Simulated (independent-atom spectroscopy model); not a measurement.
Simulated ion backscattering from a thin film (Rutherford cross sections with L'Ecuyer screening, mean atomic weights, no energy loss or resonances); ideal resolution, and atoms about as light as the ion give no peak. Conditions: 2.3 MeV ⁴He ions, scattering angle 160°.

Q: Which composition gives this spectrum?

```
energy (keV)  relative intensity
         853                13.6
        1544                63.7
        1801               100.0
```

In this model the signal per atom, relative to the largest, is 0.0681 for the peak at 853, 0.425 for the peak at 1544, 1.00 for the peak at 1801.

A. K₃Cu₂O₄
B. KCuO₂
C. KCuO
D. K₂Cu₂O

A: A. Assignments: 853 O, 1544 K, 1801 Cu. Intensity over signal per atom gives O 13.6/0.0681 ≈ 200, K 63.7/0.425 ≈ 150, Cu 100.0/1.00 ≈ 100, in the ratio 4 : 3 : 2.
